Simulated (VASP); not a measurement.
Write the native input for VASP 6.6.1 that does the following.

```
Task                   : single point
Functional             : PBE
Potentials or basis    : VASP PAW PBE potentials, release 64 (K_sv, O, Br)
Cutoff                 : 520 eV
k mesh                 : 5 × 5 × 5
Occupations            : fermi-dirac, width 0.1 eV
Spin                   : no spin polarisation
Dipole correction      : no
Further INCAR settings : ALGO = Fast; EDIFF = 1e-07; NBANDS = 37
```

The structure of K4Br2O lies in POSCAR:

```
K4Br2O
1.0
    0.0000000000      5.2178400000      0.0000000000
    5.2178400000      0.0000000000      0.0000000000
    2.6089200000      2.6089200000     -8.3804900000
K O Br
4 1 2
Direct
    0.5000000000      0.0000000000      0.0000000000
    0.0000000000      0.5000000000      0.0000000000
    0.1553000000      0.1553000000      0.6894000000
    0.8447000000      0.8447000000      0.3106000000
    0.0000000000      0.0000000000      0.0000000000
    0.3539000000      0.3539000000      0.2922000000
    0.6461000000      0.6461000000      0.7078000000
```

These files were run (other wordings do the same):

INCAR

```
PREC     = Accurate       # precision mode
ENCUT    = 520            # plane-wave cutoff, eV
EDIFF    = 1E-7           # SCF threshold, eV
ISMEAR   = -1             # smearing method
SIGMA    = 0.1            # smearing width, eV
LREAL    = False          # projectors in reciprocal space
LASPH    = True           # aspherical terms in the spheres
NELM     = 100            # most SCF steps
ALGO     = Fast           # electronic algorithm
ISIF     = 2              # what is computed and relaxed
LWAVE    = False          # write WAVECAR
LCHARG   = True           # write CHGCAR
GGA      = PE             # functional
LELF     = True           # ELF
LVHAR    = True         
NBANDS   = 37             # bands
```

KPOINTS

```
regular mesh
0
Gamma
  5 5 5
```

Potentials or basis: VASP PAW PBE potentials, release 64 (K_sv, O, Br).

Command:

```console
$ cat potpaw_PBE.64/K_sv/POTCAR potpaw_PBE.64/O/POTCAR potpaw_PBE.64/Br/POTCAR > POTCAR
$ mpirun -np 1 vasp_std > vasp.out
```

It gave:

The pressure is 0.0 GPa and the largest force is 0.052 eV/Å. The band gap on the k mesh is 0.97 eV, direct.

Caveat: an odd mesh through Γ misses points on the zone boundary, where band edges often lie.

Wall time 6.5 min on 1 thread of Intel(R) Xeon(R) Platinum 8488C (Sapphire Rapids) (shared host), peak memory 0.41 GiB.
